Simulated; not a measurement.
A plane-wave DFT run (scalar-relativistic PAW potentials unless the input names others): input and command.

```yaml
crystal:
  lattice:
    - [2.0631149241, 1.1911399568, 1.6812033932]
    - [-2.0631149241, 1.1911399568, 1.6812033932]
    - [0.0, -2.3822799136, 1.6812033932]
  atoms:
    - { symbol: Se, position: [0.5, 0.5, 0.5] }
basis:
  ecutwfc: 420
kpoints:
  mp_grid: { grid: [12, 12, 12] }
hamiltonian:
  xc: pbe
scf:
  occupations: { method: gaussian, width: 0.1 }
  mixing: { preconditioner: kerker_dos }
output:
  forces: true
  eigenvalues: true
  stress: true
relax:
  adjacent_minimum: "off"
  f_tol: 0.01
  max_steps: 60
  cell: { stress_tol: 0.1 }
```

```bash
dft run input.yaml --threads 1 --pin off --max-ram 2560MiB --backend cpu --events-out ev --progress --plain --runs-dir out
```

Abridged log:
```
Basis set: ecut = 420 eV, 461 PW (Γ), exchange–correlation on 40×40×40 points (8 copies of the dense FFT grid, shifted against one another)
Bands: 12, of which v1, the nominal top of the filled ones, is band 8 counted from 1 (7 counted from 0)
Symmetry: 12 space group operations
k-points: 189 of 1728
SCF iter   1: F=—  HF=-5468.866527 eV  |F-HF|=—  |Δ(HF+E_count)|=         —  Δρ=1.15e-3  dr2=2.73e-4  ethr=1.77e-3  ⟨swp⟩=5.2  Hψ=13731  notcnv=0
SCF iter   2: F=—  HF=-5468.866683 eV  |F-HF|=—  |Δ(HF+E_count)|=   1.56e-4  Δρ=6.93e-4  dr2=8.67e-5  ethr=1.71e-6  ⟨swp⟩=1.9  Hψ=4187  notcnv=0
SCF iter   3: F=—  HF=-5468.866755 eV  |F-HF|=—  |Δ(HF+E_count)|=   7.25e-5  Δρ=1.86e-4  dr2=1.35e-5  ethr=5.42e-7  ⟨swp⟩=3.0  Hψ=3750  notcnv=0
SCF iter   4: F=—  HF=-5468.866752 eV  |F-HF|=—  |Δ(HF+E_count)|=   3.50e-6  Δρ=9.40e-5  dr2=3.23e-6  ethr=8.44e-8  ⟨swp⟩=2.1  Hψ=3710  notcnv=0
SCF iter   5: F=—  HF=-5468.866753 eV  |F-HF|=—  |Δ(HF+E_count)|=   7.95e-7  Δρ=5.54e-5  dr2=9.22e-7  ethr=2.02e-8  ⟨swp⟩=1.7  Hψ=2469  notcnv=0
SCF iter   6: F=-5468.866754 eV  HF=-5468.866754 eV  |F-HF|=2.36e-8  |Δ(HF+E_count)|=   1.17e-6  Δρ=6.32e-6  dr2=4.35e-9  ethr=6.25e-10  ⟨swp⟩=4.1  Hψ=10827  notcnv=0
SCF 1 converged in 6 iterations: F = -5468.866754 eV  dr2 = 4.35e-9
relax step   1: F+E_penalty+E_count = -5468.86675389 eV  Δ(F+E_penalty+E_count) = +0.000e0 eV  max|allowed force component| = 0.000e0 eV/Å  Δτ_max = 0.0000 Å  P = -5.104 GPa  Ω = 24.789 Å³  (6 SCF iters, dr2 threshold 1.00e-7 eV, accepted)
Crystal: 1 atom, lattice volume = 21.819 Å³
Basis set: ecut = 420 eV, 437 PW (Γ), exchange–correlation on 40×40×40 points (8 copies of the dense FFT grid, shifted against one another)
Initial density: handed on by an earlier stage of this run
Initial wavefunctions: those handed on with the density
SCF iter   1: F=—  HF=-5468.895533 eV  |F-HF|=—  |Δ(HF+E_count)|=         —  Δρ=3.23e-3  dr2=3.02e-3  ethr=1.88e-5  ⟨swp⟩=1.0  Hψ=17028  notcnv=0
SCF iter   2: F=—  HF=-5468.895060 eV  |F-HF|=—  |Δ(HF+E_count)|=   4.73e-4  Δρ=2.03e-3  dr2=1.30e-3  ethr=1.88e-5  ⟨swp⟩=1.8  Hψ=3275  notcnv=0
   ...
SCF iter   3: F=—  HF=-5468.903072 eV  |F-HF|=—  |Δ(HF+E_count)|=   4.82e-7  Δρ=3.17e-5  dr2=3.82e-7  ethr=2.28e-8  ⟨swp⟩=1.6  Hψ=2952  notcnv=0
SCF iter   4: F=-5468.903072 eV  HF=-5468.903072 eV  |F-HF|=5.63e-8  |Δ(HF+E_count)|=   6.32e-8  Δρ=1.29e-5  dr2=2.64e-8  ethr=6.25e-10  ⟨swp⟩=5.0  Hψ=10856  notcnv=0
SCF 4 converged in 4 iterations: F = -5468.903072 eV  dr2 = 2.64e-8
relax step   4: F+E_penalty+E_count = -5468.90307214 eV  Δ(F+E_penalty+E_count) = -2.340e-4 eV  max|allowed force component| = 0.000e0 eV/Å  Δτ_max = 0.0000 Å  P = -0.017 GPa  Ω = 22.705 Å³  energy of the carried Pulay correction = +1.091e-4 eV  (4 SCF iters, dr2 threshold 1.00e-7 eV, accepted)
Initial wavefunctions: pseudopotential atomic-orbital guess (no wavefunctions were taken with the density)
SCF iter   1: F=—  HF=-5468.902967 eV  |F-HF|=—  |Δ(HF+E_count)|=         —  Δρ=3.50e-5  dr2=5.76e-8  ethr=6.05e-8  ⟨swp⟩=2.4  Hψ=18961  notcnv=0
SCF iter   2: F=—  HF=-5468.902939 eV  |F-HF|=—  |Δ(HF+E_count)|=   2.77e-5  Δρ=2.17e-5  dr2=3.84e-8  ethr=3.60e-10  ⟨swp⟩=2.0  Hψ=3808  notcnv=0
SCF iter   3: F=—  HF=-5468.902940 eV  |F-HF|=—  |Δ(HF+E_count)|=   7.05e-8  Δρ=8.78e-6  dr2=9.21e-9  ethr=2.40e-10  ⟨swp⟩=1.9  Hψ=2537  notcnv=0
SCF iter   4: F=—  HF=-5468.902940 eV  |F-HF|=—  |Δ(HF+E_count)|=   1.42e-8  Δρ=1.65e-6  dr2=7.19e-10  ethr=5.75e-11  ⟨swp⟩=2.0  Hψ=2715  notcnv=0
SCF iter   5: F=—  HF=-5468.902940 eV  |F-HF|=—  |Δ(HF+E_count)|=   1.40e-9  Δρ=3.80e-7  dr2=4.41e-11  ethr=4.50e-12  ⟨swp⟩=2.1  Hψ=2871  notcnv=0
SCF iter   6: F=-5468.902940 eV  HF=-5468.902940 eV  |F-HF|=0.00e0  |Δ(HF+E_count)|=  5.28e-11  Δρ=2.14e-8  dr2=1.41e-13  ethr=1.00e-12  ⟨swp⟩=4.0  Hψ=7181  notcnv=0
SCF 5 converged in 6 iterations: F = -5468.902940 eV  dr2 = 1.41e-13
SCF converged after 6 iterations
Free energy (F): -5468.902940 eV
Harris-Foulkes:  -5468.902940 eV  (|F-HF|=0.00e0)
Internal energy: -5468.899898 eV  (E = F + TS)
E sigma→0 (E₀):  -5468.901419 eV
Entropy (-TS):   -0.003041 eV (-3.041 meV/atom)
Fermi energy:    9.719458 eV
--- Forces (eV/Å), atoms counted from 1 ---
  atom   1  Se     0.00000000     0.00000000     0.00000000
--- Stress (GPa, compression-positive) ---
       -0.018336       0.000000       0.000000
        0.000000      -0.018336       0.000000
        0.000000       0.000000      -0.006156
  P = ⅓ Tr σ = -0.0143 GPa (-0.143 kbar)
--- Relaxed structure (4 steps of the walk, 4 accepted, 1 SCFs on fresh bases) ---
  F+E_penalty+E_count = -5468.90293958 eV   max|allowed force component| = 0.000e0 eV/Å   (the final SCF, on the basis selected at the relaxed cell)
  cell:  # Å, volume = 22.7054 Å³
    - [2.00282107, 1.15632928, 1.63400523]
    - [-2.00282107, 1.15632928, 1.63400523]
    - [0.0, -2.31265857, 1.63400523]
  atoms:
    - { symbol: Se, position: [0.50000000, 0.50000000, 0.50000000] }
```

Apart from outputs and empty bands, the input differs from a reference run on usual settings in scf.mixing.preconditioner: not typed → "kerker_dos". The reference, at the same start, ended its own course with a relaxed volume of 22.71 Å³/atom, pressure -0.01 GPa, largest force 0.000 eV/Å, no gap on the mesh. This run converged in 27 SCF iterations over all its steps (reference: 24) with an energy at zero smearing within 0.01 meV/atom of the reference's, a relaxed volume of 22.71 Å³/atom, pressure -0.01 GPa, largest force 0.000 eV/Å, no gap on the mesh.

Time: 7.9 s on 1 thread of Intel(R) Xeon(R) 6975P-C (Granite Rapids), on a shared host, peak memory 0.4 GiB.